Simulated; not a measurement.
# HgO: a single-point run

The task is a single-point run on HgO. The structure is shown as the input types it.

Program: an electronic-structure code. Level of theory: density functional or hybrid calculation with the settings of its input, plane waves (as first typed). These are calculated values, not measurements.

## 1. The system as given

The structure is tetragonal, space group I4/mmm (No. 139). Conventional cell: a = 3.386 Å, b = 3.386 Å, c = 4.928 Å, α = 90.00°, β = 90.00°, γ = 90.00°. Around Hg (site symmetry 4/mmm) lie 6 O at 2.39 to 2.46 Å. O (site symmetry 4/mmm) is surrounded by 6 Hg at 2.39 to 2.46 Å.

As a file:

```cif
data_structure
_symmetry_space_group_name_H-M 'I4/mmm'
_symmetry_Int_Tables_number 139
_cell_length_a 3.3861
_cell_length_b 3.3861
_cell_length_c 4.9281
_cell_angle_alpha 90.000
_cell_angle_beta 90.000
_cell_angle_gamma 90.000
_cell_volume 56.50
loop_
_atom_site_label
_atom_site_type_symbol
_atom_site_symmetry_multiplicity
_atom_site_Wyckoff_symbol
_atom_site_fract_x
_atom_site_fract_y
_atom_site_fract_z
_atom_site_occupancy
Hg1 Hg 2 a 0.00000 0.00000 0.00000 1
O1 O 2 b 0.50000 0.50000 0.00000 1
```

## 2. The run

Contents of input.yaml:

```yaml
crystal:
  lattice:
    - [-1.6930350784, 2.4640447998, 1.6930940089]
    - [1.6930350784, -2.4640447998, 1.6930940089]
    - [1.6930350784, 2.4640447998, -1.6930940089]
  atoms:
    - { symbol: Hg, position: [0.085, 0.085, 0.0] }
    - { symbol: O, position: [0.585, 0.085, 0.5] }
kpoints:
  mp_grid: { grid: [8, 8, 8] }
hamiltonian:
  xc: pbesol
scf:
  occupations: { method: fermi_dirac, width: 1.5 }
  n_extra_bands: 4
output:
  forces: true
  stress: true
  eigenvalues: true
```

Command:

```
dft run input.yaml --threads 4 --pin off --max-ram 3686MiB --backend cpu --events-out ev --progress --plain --runs-dir out
```

Q: Will this input give a usable result? If not, why, and what should change?

The run converged and reported no error, with warnings (bands taken in, near symmetry operations not taken). It gives a pressure of 16 GPa, which is large; part of it can come from an unrelaxed start.

The suspect setting: scf.occupations.width is 1.5. A smearing of this width stands for electrons at many thousands of kelvin; it empties bonding states and fills antibonding ones. A Fermi-Dirac width of 1.5 eV is an electron temperature of 17400 K.

The test: set scf.occupations.width to 0.02.

The run behind this (2 atoms in its input) took 0.8 s of wall time on 4 threads (processor not recorded). The program was a development build.
